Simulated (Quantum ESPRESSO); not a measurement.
**SbAs under changes of volume**

One of the cells (26.599 Å³/atom); the others are scaled copies at fixed shape and fractional positions:

```xyz
2
Lattice="2.0327 1.1736 3.7166 -2.0327 1.1736 3.7166 0.0000 -2.3472 3.7166" Properties=species:S:1:pos:R:3 pbc="T T T"
Sb    0.0000    0.0000    8.5954
As    0.0000    0.0000    2.5544
```

The cell is a database's computed one.

- Program: Quantum ESPRESSO 7.5
- Functional: LDA
- Potentials or basis: GBRV 1.5 LDA
- Cutoff: 612 eV
- Density cutoff: 4898 eV
- k mesh: 8 × 8 × 8
- Occupations: fermi-dirac, width 0.05 eV
- Spin: no spin polarisation

```csv
volume (Å³/atom),energy over the lowest point (meV/atom),pressure (GPa),largest force (eV/Å)
25.003,?,?,?
25.535,0.00,-0.4,0.286
26.067,3.11,-1.8,0.154
26.599,10.47,-3.0,0.033
27.131,21.67,-4.1,0.080
27.663,36.26,-5.0,0.185
28.194,53.93,-5.9,0.283
```

Task: What does the run at 25.003 Å³/atom give?

Result: Energy over the lowest point 1.67 meV/atom; pressure 1.1 GPa; largest force 0.429 eV/Å.

Worked out: A Birch-Murnaghan fit of order 3 (a polynomial in V^(-2/3)) to the other rows has its minimum at 25.44 Å³/atom, just outside them, with B0 = V·E''(V) = 69 GPa and B' = 4.2 at fixed shape and positions, which overstates the stiffness. It gives 1.62 meV/atom at 25.003 Å³/atom, against the run's 1.67, and -dE/dV = 1.3 GPa, against 1.1.

Energies are extrapolated to zero smearing.

Run times: 7 timed runs behind this (LDA single point; inputs of 2 atoms) took 18 to 23 s of wall time each (median 20 s), on 2 MPI ranks of Arm Neoverse V2. Launch command: `OMP_NUM_THREADS=1 mpirun -n 2 pw.x -nk 2 -in pw.in > pw.out`. The hosts were shared with other jobs.
